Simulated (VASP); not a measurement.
Wanted: the native input for a VASP 6.6.1 run.

| Property | Result |
| --- | --- |
| Task | relaxation of cell and atoms |
| Functional | PBE |
| Potentials or basis | VASP PAW PBE potentials, release 64 (Zr_sv, W_sv) |
| Cutoff | 520 eV |
| k mesh | 7 × 7 × 7 |
| Occupations | gaussian, width 0.1 eV |
| Spin | no spin polarisation |
| Further INCAR settings | ALGO = Normal; EDIFF = 1e-06; IBRION = 2; EDIFFG = -0.01; NSW = 90; ISIF = 3 |

The structure of ZrW2 lies in POSCAR:

```
ZrW2
1.0
    0.0000000000      3.8150000000      3.8150000000
    3.8150000000      0.0000000000      3.8150000000
    3.8150000000      3.8150000000      0.0000000000
Zr W
2 4
Direct
    0.5000000000      0.5000000000      0.5000000000
    0.7500000000      0.7500000000      0.7500000000
    0.1250000000      0.1250000000      0.1250000000
    0.6250000000      0.1250000000      0.1250000000
    0.1250000000      0.1250000000      0.6250000000
    0.1250000000      0.6250000000      0.1250000000
```

These files were run (other wordings do the same):

INCAR

```
PREC = Accurate
ENCUT = 520
EDIFF = 1E-6
ISMEAR = 0
SIGMA = 0.1
LREAL = F
LASPH = T
NELM = 120
ALGO = Normal
ISIF = 3
LWAVE = F
LCHARG = F
GGA = PE
IBRION = 2
NSW = 90
EDIFFG = -0.01
```

KPOINTS

```
regular mesh
0
Gamma
  7 7 7
```

Potentials or basis: VASP PAW PBE potentials, release 64 (Zr_sv, W_sv).

Command:

```bash
$ cat potpaw_PBE.64/Zr_sv/POTCAR potpaw_PBE.64/W_sv/POTCAR > POTCAR
$ mpirun -np 1 vasp_std > vasp.out
```

It gave:

The relaxed volume is 18.72 Å³/atom, the relaxed cell is a = 5.416 Å, b = 5.416 Å, c = 5.416 Å, α = 60.00°, β = 60.00°, γ = 60.00° and the space group after relaxing (to 0.05 Å) is Fd-3m (No. 227). The energy gained by relaxing is 1.6 meV/atom, the ionic steps are 3 and the pressure after relaxing is 0.0 GPa. The band gap on the k mesh is none (metal or under the smearing width).

It took 3.3 min on 1 thread of Intel(R) Xeon(R) Platinum 8488C (Sapphire Rapids), on a shared host, peak memory 0.29 GiB.
